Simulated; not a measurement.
**A run on Hf3Si2 that went wrong**

The input below was meant for crystalline Hf3Si2, with PBE, plane waves and PAW.

```yaml
crystal:
  lattice:
    - [6.98985191, 0.0, 0.0]
    - [0.0, 6.98985191, 0.0]
    - [0.0, 0.0, 3.66328402]
  atoms:
    - { symbol: Hf, position: [0.67322933, 0.82677067, 0.5] }
    - { symbol: Hf, position: [0.82677067, 0.32677067, 0.5] }
    - { symbol: Hf, position: [0.32677067, 0.17322933, 0.5] }
    - { symbol: Hf, position: [0.17322933, 0.67322933, 0.5] }
    - { symbol: Hf, position: [0.5, 0.5, 0.0] }
    - { symbol: Hf, position: [0.0, 0.0, 0.0] }
    - { symbol: Si, position: [0.62360275, 0.12360275, 0.0] }
    - { symbol: Si, position: [0.87639725, 0.62360275, 0.0] }
    - { symbol: Si, position: [0.12360275, 0.37639725, 0.0] }
    - { symbol: Si, position: [0.37639725, 0.87639725, 0.0] }
basis:
  ecutwfc: 420
kpoints:
  mp_grid: { grid: [6, 6, 10] }
hamiltonian:
  xc: pbe
scf:
  occupations: { method: gaussian, width: 0.1 }
  max_iter: 3
output:
  forces: true
  stress: true
  eigenvalues: true
```

Command:

```bash
dft run input.yaml --threads 2 --pin off --max-ram 5120MiB --backend cpu --events-out ev --progress --plain --runs-dir out
```

From the log (HF is the Harris–Foulkes energy, dr2 the density residual in eV):

```text
Pseudopotential: Hf, paw, valence charge 26, recommended cutoff 420 eV (normal)
Pseudopotential: Si, paw, valence charge 4, recommended cutoff 420 eV (normal)
Crystal: 10 atoms, lattice volume = 178.981 Å³
Basis set: ecut = 420 eV, 3489 PW (Γ), exchange–correlation on 96×96×50 points (8 copies of the dense FFT grid, shifted against one another)
Bands: 104, of which v1, the nominal top of the filled ones, is band 86 counted from 1 (85 counted from 0)
Symmetry: 16 space group operations
Space group: P4/mbm (ITA 127), of the structure as read, at distance tolerance 5.6e-5 Å
k-points: 60 of 360
Initial density: superposition of atomic densities, corrected by the library's trained network
SCF iter   1: HF=-96879.389103 eV  Δρ=4.23e-3  dr2=1.01e-1
SCF iter   2: HF=-96879.377944 eV  Δρ=2.44e-3  dr2=3.10e-2
SCF iter   3: HF=-96879.373867 eV  Δρ=7.45e-4  dr2=1.89e-3
Error: did not converge after 3 iterations: onsite_residual = 4.76e-3 (threshold 1.00e-7), under the density mixer `msr1`, which `scf.mixing.algorithm: auto` chose by the deck's other keys (type `scf.mixing.algorithm: msr1` to keep it); raise `scf.max_iter`, which need not help a stalled SCF …
```

**Question.** What is the cause?
A. Too few SCF iterations allowed
B. Lattice vectors converted from bohr twice
C. Spin-orbit coupling without non-collinear spin
D. Starting moments far too small
E. A cutoff far under the potentials' need

**Answer.** A. The limit came before the density residual met its threshold. The cure is a higher or no limit.

Mended input, as a difference:

```diff
 scf:
-  max_iter: 3
```

Result of the mended run: a pressure of 1.99 GPa, a largest force of 0.053 eV/Å, no gap.

The mended run took 97 s on 2 threads of Intel(R) Xeon(R) Processor @ 2.50GHz (Skylake/Cascade Lake) (shared host), peak memory 1.1 GiB.